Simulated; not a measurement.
## Strain response of CuTe

These are results of DFT PBEsol, scalar-relativistic, plane waves, PAW, not measurements. Settings: 420 eV cutoff, 16×14×8 k-mesh, Gaussian smearing of 0.10 eV, no spin polarisation.

The relaxed crystal:

```yaml
crystal:
  lattice:
    - [3.20766, 0.00000, 0.00000]
    - [0.00000, 3.92091, 0.00000]
    - [0.00000, 0.00000, 7.03833]
  atoms:
    - { symbol: Cu, position: [0.00000, 0.50000, 0.46487] }
    - { symbol: Cu, position: [0.50000, 0.00000, 0.53513] }
    - { symbol: Te, position: [0.00000, 0.00000, 0.22730] }
    - { symbol: Te, position: [0.50000, 0.50000, 0.77270] }
```

Deformation: shear that moves c along a by the strain times its height over the a-b plane, the cell held and the atoms relaxed, all within the symmetry that the strain leaves. Energies are extrapolated to zero smearing. Stress is positive in compression, on the Cartesian axes of the cell above. On this cell's mesh the reference holds a stress of up to 0.50 GPa.

Strains computed: -2.0, -1.0, +1.0 %.

**Question.** At which strain does the energy stand 0.1 meV/atom over the relaxed crystal with σxx = -0.33, σyy = 0.54, σzz = -0.16, σyz = 0.00, σxz = -0.10, σxy = 0.00 GPa?

**Answer.** +1.0 %.

Wall-clock times with 4 atoms in the input, where recorded: PBEsol single point, 2 min on one thread of Arm Neoverse N1; PBEsol relaxation (3 runs), 4.5 to 6.1 min each on one thread of Arm Neoverse V2. This isn't a like-for-like benchmark. The hosts were shared with other jobs. The program was a development build.
